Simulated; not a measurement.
K2S:

```
CELL_PARAMETERS angstrom
0.00000 3.70694 3.70694
3.70694 0.00000 3.70694
3.70694 3.70694 0.00000
ATOMIC_POSITIONS crystal
K 0.25000 0.25000 0.25000
K 0.75000 0.75000 0.75000
S 0.00000 0.00000 0.00000
```

The cell is a database's computed one.

Base run:

- Program: an electronic-structure code
- Functional: PBE0
- Potentials or basis: built-in PAW
- Cutoff: 420 eV (not typed: the program's choice for these potentials)
- k mesh: 4 × 4 × 4
- Occupations: fermi-dirac, width 0.05 eV
- Spin: no spin polarisation

Its results: band gap on the k mesh 4.00 eV, indirect (least direct gap 4.18 eV); pressure 0.0 GPa.

Problem. The run is repeated on the same cell with these changes: functional from PBE0 to HSE06. What comes out?

Solution. Band gap on the k mesh 3.30 eV, indirect (least direct gap 3.48 eV); pressure 0.1 GPa.

Caveats: the PAW data sets come from PBE, with cores solved anew for the run's functional, which leaves a small shift of forces and pressure; the thresholds are loose for stress.

Wall times with 3 atoms in the input: PBE0 band structure, 25 s; HSE06 band structure, 44 s. They ran on one NVIDIA H100 GPU, with 2 threads of AMD EPYC 7R13 (Zen 3). This isn't a like-for-like benchmark. The hosts were shared, and the program was a development build.
